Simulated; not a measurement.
# YSb under changes of volume

One of the cells (29.647 Å³/atom); the others are scaled copies at fixed shape and fractional positions:

```
Sb Y
1.0
     0.00000    3.09500    3.09500
     3.09500    0.00000    3.09500
     3.09500    3.09500    0.00000
Sb Y
1 1
Direct
  0.00000 0.00000 0.00000
  0.50000 0.50000 0.50000
```

```yaml
Program: an electronic-structure code
Functional: PBE
Potentials_or_basis: built-in PAW
Cutoff: "420 eV (not typed: the program's choice for these potentials)"
k_mesh: 8 × 8 × 8
Occupations: fermi-dirac, width 0.05 eV
Spin: no spin polarisation
```

```csv
volume (Å³/atom),energy over the lowest point (meV/atom),pressure (GPa)
27.868,28.02,4.8
28.461,13.22,3.2
29.054,4.05,1.8
29.647,0.00,0.4
30.240,0.57,-0.7
30.833,5.31,-1.8
31.426,?,?
```

Problem. What does the run at 31.426 Å³/atom give?

Solution. Energy over the lowest point 13.85 meV/atom; pressure -2.8 GPa.

Worked out: A Birch-Murnaghan fit of order 3 (a polynomial in V^(-2/3)) to the other rows has its minimum at 29.87 Å³/atom with B0 = V·E''(V) = 61 GPa and B' = 4.0. It gives 13.84 meV/atom at 31.426 Å³/atom, against the run's 13.85, and -dE/dV = -2.8 GPa, against -2.8.

Energies are extrapolated to zero smearing.

Time and hardware: 7 timed runs behind this (PBE single point; inputs of 2 atoms) needed 1.2 to 2.1 s of wall time each (median 1.5 s), on one thread of Intel Xeon at 2.3 GHz. Launch command: `dft run input.yaml --threads 1 --pin off --max-ram 3584MiB --backend cpu --events-out ev --progress --plain --runs-dir out`. The hosts were shared with other jobs. The program was a development build.
